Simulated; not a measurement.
The system is SnSb (Stistaite).

```
Sb Sn
1.0
     2.15341    1.24327    3.57375
    -2.15341    1.24327    3.57375
     0.00000   -2.48655    3.57375
Sb Sn
1 1
Direct
  0.50000 0.50000 0.50000
  0.00000 0.00000 0.00000
```

Program: an electronic-structure code. Alike in all runs: level PBE; cell as given. Hardware: 1 thread of Arm Neoverse V1 (shared host).

Q: Order these runs on this cell by their wall time, lowest first.
A. task single point; potentials or basis all-electron LAPW, scalar-relativistic; spin off; k mesh 8 × 8 × 8; cutoff (eV) 203; smearing gaussian 0.013 eV; basis error allowed 0.001 eV/atom; mesh quality not flagged
B. task band structure; potentials or basis all-electron LAPW, relativistic spinors; spin SOC, no magnetisation; k mesh 6 × 6 × 6; cutoff (eV) 203; smearing fermi-dirac 0.05 eV; basis error allowed 0.001 eV/atom; mesh quality coarse
C. task single point; potentials or basis all-electron LAPW, scalar-relativistic; spin off; k mesh 3 × 3 × 3; cutoff (eV) 177; smearing fermi-dirac 0.02 eV; basis error allowed 0.003 eV/atom; mesh quality coarse

A: C (2.4 s), A (17 s), B (95 s).

Caveats: some runs use coarse meshes; the k mesh is thin for a metal, which can move the energy by tens of meV per atom (some runs).
